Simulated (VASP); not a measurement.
Set up this calculation in VASP 6.6.1, as the native input.

```yaml
Task: single point
Functional: PBE
Potentials_or_basis: VASP PAW PBE potentials, release 64 (Sc_sv, S)
Cutoff: 520 eV
k_mesh: 9 × 9 × 9
Occupations: fermi-dirac, width 0.05 eV
Spin: no spin polarisation
Further_INCAR_settings: ALGO = Normal; EDIFF = 1e-07; NBANDS = 16
```

The structure of ScS lies in POSCAR:

```
ScS
1.0
    0.0000000000      2.5830000000      2.5830000000
    2.5830000000      0.0000000000      2.5830000000
    2.5830000000      2.5830000000      0.0000000000
Sc S
1 1
Direct
    0.4977800000      0.5023310000      0.5150290000
   -0.0024140000      0.0067770000     -0.0065100000
```

The cell isn't the ideal one: atoms moved at random, drawn with an rms of 0.05 Å.

One way to write it, as run:

INCAR

```
SYSTEM = ScS
PREC = Accurate ; ENCUT = 520
EDIFF = 1E-7 ; ISMEAR = -1
SIGMA = 0.05 ; LREAL = .False.
LASPH = .True. ; NELM = 80
ALGO = Normal ; ISIF = 2
LWAVE = .False. ; LCHARG = .False.
GGA = PE ; NBANDS = 16
```

KPOINTS

```
regular mesh
0
Gamma
  9 9 9
  0 0 0
```

Potentials or basis: VASP PAW PBE potentials, release 64 (Sc_sv, S).

Launch:

```sh
$ cat potpaw_PBE.64/Sc_sv/POTCAR potpaw_PBE.64/S/POTCAR > POTCAR
$ mpirun -np 1 vasp_std > vasp.out
```

It gave:

| Item | Value |
| --- | --- |
| Pressure | 3.7 GPa |
| Largest force | 0.524 eV/Å |
| Band gap on the k mesh | none (metal or under the smearing width) |

Run time: 2.4 min on 1 thread of Intel(R) Xeon(R) Platinum 8488C (Sapphire Rapids), with other jobs on the host, peak memory 0.31 GiB.
